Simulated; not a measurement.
**YSb: further runs on the relaxed cell**

One table from this session's results is given with a row withheld; the runs are named, their logs left out.

The COD entry's cell or inner coordinates are ideal or old and differ from later refinements, so a difference from it is no clean test against experiment.

Program: an electronic-structure code. Level of theory: DFT r2SCAN, scalar-relativistic, plane waves, PAW. These are calculated values, not measurements.

1 further run of the same task is left out (set aside as unsound or not needed).

## The structure to begin with

Symmetry: Fm-3m, No. 225, cubic system. The conventional cell has a = 6.209 Å, b = 6.209 Å, c = 6.209 Å, α = 90.00°, β = 90.00°, γ = 90.00°. Around Y (site symmetry m-3m) lie 6 Sb at 3.10 Å. Around Sb (site symmetry m-3m) lie 6 Y at 3.10 Å.

Structure file:

```
Y Sb
1.0
     0.00000    3.10469    3.10469
     3.10469    0.00000    3.10469
     3.10469    3.10469    0.00000
Y Sb
1 1
Direct
  0.50000 0.50000 0.50000
  0.00000 0.00000 0.00000
```

It is the result of an earlier relaxation at this level (volume 29.93 Å³/atom; gap on the mesh: none (metal)).

Set-up of the first run:

Input file input.yaml:

```yaml
crystal:
  lattice:
    - [0.0, 3.1046929716, 3.1046929716]
    - [3.1046929716, 0.0, 3.1046929716]
    - [3.1046929716, 3.1046929716, 0.0]
  atoms:
    - { symbol: "Y", position: [0.5, 0.5, 0.5] }
    - { symbol: Sb, position: [0.0, 0.0, 0.0] }
basis:
  ecutwfc: 500
kpoints:
  mp_grid: { grid: [12, 12, 12] }
  band_path:
    path:
      - [[0.0, 0.0, 0.0], [0.5, 0.0, 0.5], [0.625, 0.25, 0.625]]
      - [[0.375, 0.375, 0.75], [0.0, 0.0, 0.0], [0.5, 0.5, 0.5], [0.5, 0.25, 0.75], [0.5, 0.0, 0.5]]
    npoints: 14
hamiltonian:
  xc: r2scan
scf:
  occupations: { method: gaussian, width: 0.1 }
  n_extra_bands: 6
output:
  forces: true
  stress: true
  eigenvalues: true
  populations: true
  dos: { projected: true, de: 0.02, nscf_kmesh: { grid: [18, 18, 18] } }
  bader: true
  write_density: true
  write_potential: true
  elf: true
  volumetric_format: npy
```

The run is started by

```
> dft run input.yaml --threads 1 --pin off --max-ram 2560MiB --backend cpu --events-out ev --progress --plain --runs-dir out
```

Among the steps run: Bands, states and charges; Back to the database's cell; Volume × 0.97; Volume × 1.03; The cell scaled to 0.94 of its volume; The cell scaled to 1.06 of its volume; Point at V/V0 = 0.91; The cell scaled to 1.10 of its volume; The cell scaled to 0.88 of its volume.

One of the session's tables, all rows but one given; the rest of the session is left out.

It belongs to the step «Energy against volume». 

```
volume (Å³/atom)  energy above the lowest point (meV/atom)  pressure (GPa)
          26.335                                     104.8           10.42
          27.233                                      55.7            7.19
          28.131                                      23.4            4.42
          29.029                                       5.5            2.04
          29.927                                       0.0           -0.01
          30.824                                         ?               ?
          31.722                                      19.3           -3.29
          32.919                                      50.4           -5.01
```

Q: Estimate the row for volume (Å³/atom) = 30.824 from the others.

Worked estimate for «energy above the lowest point (meV/atom)». A straight line through the neighbours (29.927, 0.0) and (31.722, 19.3) gives 0.0 + (19.3 − 0.0) × (30.824 − 29.927) / (31.722 − 29.927) = 9.6; a parabola fitted to 4 rows on both sides gives 5.2.

The run gave: energy above the lowest point (meV/atom): 5.1; pressure (GPa): -1.77. In «energy above the lowest point (meV/atom)» the line misses by +4.5 and the parabola by +0.1.

Wall times with 2 atoms in the input, where recorded: r2SCAN single point (9 runs), 18 to 89 s each; r2SCAN cell relaxation, 1.7 min. They ran on one thread of Intel Xeon at 2.5 GHz (Skylake/Cascade Lake). Each time covers all that its run computed. The hosts were shared, and the program was a development build.
